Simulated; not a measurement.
# SrLaAlO4: the band gap up the ladder of functionals

The task here is to estimate one member of a computed series from the others.

Code: an electronic-structure code. PAW datasets, plane waves. The values are computed, spin-unpolarised, and not measurements.

**Starting point**

The cell was relaxed beforehand with r2SCAN.

It is tetragonal, I4mm (No. 107); conventional cell a = 3.766 Å, c = 12.510 Å, 12.67 Å³ an atom. Near Sr stand 9 O at 2.47–2.68 Å; near La stand 9 O at 2.45–2.67 Å; near Al stand 6 O at 1.89–2.08 Å; near O stand 1 Al at 2.08 Å and 1 Sr at 2.47 Å and 4 La at 2.67 Å; near O stand 1 Al at 1.96 Å and 1 La at 2.45 Å and 4 Sr at 2.68 Å.

The structure in full:

```xyz
7
Lattice="-1.8829 1.8829 6.2552 1.8829 -1.8829 6.2552 1.8829 1.8829 -6.2552" Properties=species:S:1:pos:R:3 pbc="T T T"
Sr    0.0000    0.0000    8.0326
La    0.0000    0.0000    4.4828
Al    0.0000    0.0000    0.0702
O     0.0000    0.0000   10.5003
O     0.0000    0.0000    2.0343
O     0.0000    1.8829    6.2056
O     1.8829    0.0000    6.2056
```

Set-up of the first run:

input.yaml reads:

```yaml
crystal:
  lattice:
    - [-1.8829484799, 1.8829484799, 6.2552391735]
    - [1.8829484799, -1.8829484799, 6.2552391735]
    - [1.8829484799, 1.8829484799, -6.2552391735]
  atoms:
    - { symbol: Sr, position: [0.6420736189, 0.6420736189, 0.0] }
    - { symbol: La, position: [0.3583247984, 0.3583247984, 0.0] }
    - { symbol: Al, position: [0.0056102172, 0.0056102172, 0.0] }
    - { symbol: O, position: [0.839317601, 0.839317601, 0.0] }
    - { symbol: O, position: [0.1626106142, 0.1626106142, 0.0] }
    - { symbol: O, position: [0.9960320752, 0.4960320752, 0.5] }
    - { symbol: O, position: [0.4960320752, 0.9960320752, 0.5] }
kpoints:
  mp_grid: { grid: [10, 10, 10] }
  band_path:
    path:
      - [[0.0, 0.0, 0.0], [1.23620603798e-17, -1.23620603798e-17, 0.5], [0.25, 0.25, 0.25], [-1.882176082112e-17, 0.5, 1.882176082112e-17], [0.0, 0.0, 0.0], [0.5, 0.5, -0.5], [0.2726531730916, 0.7273468269084, -0.2726531730916]]
      - [[-0.2726531730916, 0.2726531730916, 0.2726531730916], [0.0, 0.0, 0.0]]
      - [[1.23620603798e-17, -1.23620603798e-17, 0.5], [-0.0453063461832, 0.0453063461832, 0.5]]
      - [[0.5, 0.5, -0.0453063461832], [0.5, 0.5, -0.5]]
    npoints: 10
hamiltonian:
  xc: pbe
scf:
  occupations: { method: fermi_dirac, width: 0.02 }
  n_extra_bands: 5
output:
  forces: true
  stress: true
  eigenvalues: true
```

Command:

```sh
> dft run input.yaml --threads 2 --pin off --max-ram 29491MiB --backend cpu --events-out ev --progress --plain --runs-dir out
```

Among the steps run: PBE bands along the symmetry lines; r2SCAN at the same geometry; HSE06 at the same geometry; Single point with PBE+SOC; Single point with PBE0; LDA; Single point with DDH-PBE0; Hartree-Fock at the same geometry.

One of the session's tables, all rows but one given; the rest of the session is left out.

```
       level  gap (eV)
         PBE      3.09
      r2SCAN      3.53
       HSE06      4.56
     PBE+SOC      3.07
        PBE0      5.30
         LDA         ?
    DDH-PBE0      5.13
Hartree-Fock     12.56
```

Q: Estimate the row for LDA from the others.

The run gave: gap (eV): 2.97. In the column «gap (eV)» it is the lowest.

Meshes: PBE 10×10×10, r2SCAN 10×10×10, HSE06 6×6×6, PBE+SOC 10×10×10, PBE0 6×6×6, LDA 10×10×10, DDH-PBE0 6×6×6, Hartree-Fock 6×6×6

The gap runs from 2.97 eV (LDA) to 12.56 eV (Hartree-Fock). PBE reaches 68 % of the HSE06 value, and r2SCAN 77 %. PBE0 lies 0.74 eV above HSE06, which differs from it by screening the long-range exchange.

Caveats from the session: Warnings in the runs' records: stress scf threshold loose, stress exchange threshold loose.

Timing: 8 timed runs behind this (inputs of 7 atoms) took 16 s to 8.2 min of wall time each (median 87 s), on 2 threads of AMD EPYC 7R13 (Zen 3), plus one NVIDIA H100 GPU for 5 of the runs. Of these: LDA single point, 16 s on 2 threads; PBE band structure, 16 s on 2 threads; r2SCAN single point, 33 s on 2 threads; PBE0 single point, 2.4 min on one NVIDIA H100 GPU, with 2 threads; HSE06 single point, 2.5 min on one NVIDIA H100 GPU, with 2 threads. The times give a sense of scale, and aren't a controlled comparison. The hosts were shared, so the times are rough. The program was a development build.
